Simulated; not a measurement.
# YRh: from pressures at one cell to lattice constants

```cif
data_structure
_symmetry_space_group_name_H-M 'Pm-3m'
_symmetry_Int_Tables_number 221
_cell_length_a 3.4070
_cell_length_b 3.4070
_cell_length_c 3.4070
_cell_angle_alpha 90.000
_cell_angle_beta 90.000
_cell_angle_gamma 90.000
_cell_volume 39.55
loop_
_atom_site_label
_atom_site_type_symbol
_atom_site_symmetry_multiplicity
_atom_site_Wyckoff_symbol
_atom_site_fract_x
_atom_site_fract_y
_atom_site_fract_z
_atom_site_occupancy
Y1 Y 1 b 0.50000 0.50000 0.50000 1
Rh1 Rh 1 a 0.00000 0.00000 0.00000 1
```

The runs use the primitive cell with vectors (3.407, 0.000, 0.000), (0.000, 3.407, 0.000), (0.000, 0.000, 3.407) Å, to which the k mesh refers.

The cell is COD entry 2310893, as deposited and not checked against the literature; nothing was relaxed.

All-electron LAPW, scalar-relativistic.

Numerical set-up: a Γ-centred 11×11×11 k mesh, Fermi–Dirac smearing of 0.08 eV, basis error target 0.25 meV/atom, no spin polarisation.

With PBE, a Birch–Murnaghan fit over five volumes gives V0 = 20.24 Å³/atom, B0 = 109.0 GPa and B0′ = 4.32. At the listed cell (19.77 Å³/atom) the functionals give these pressures:

| functional | P (GPa) |
| --- | --- |
| PBE | 2.67 |
| LDA | -5.90 |
| PBEsol | -2.45 |
| r²SCAN | 0.95 |

Task: Taking the stiffness at this cell, B = B0 + B0′P = 120.6 GPa, to hold for all functionals, estimate each one's zero-pressure volume for this shape.

Result: Murnaghan's form from the cell, V0 = V (1 − B0′P/B)^(−1/B0′), gives LDA 18.92, PBEsol 19.39, r²SCAN 19.93 Å³/atom, against 20.24 for PBE; in length, LDA -2.2 %, PBEsol -1.4 %, r²SCAN -0.5 % from PBE. Each functional's own stiffness differs, by 20 to 30 % at times, and the shifts of volume are uncertain by as much.

Task: A second LDA run at V/V(cell) = 1.04 gives -9.68 GPa. Use both LDA points to improve its estimate.

Result: The mean modulus over that step is −ΔP/Δln V = 96 GPa. A Murnaghan curve with the same B0′ through both points has B0 = 130 GPa and V0 = 18.80 Å³/atom, which replaces the first estimate of 18.92.

Run times: 9 timed runs behind this (inputs of 2 atoms) took 19 to 27 s of wall time each (median 22 s), on one thread (processor not recorded). The program was a development build.
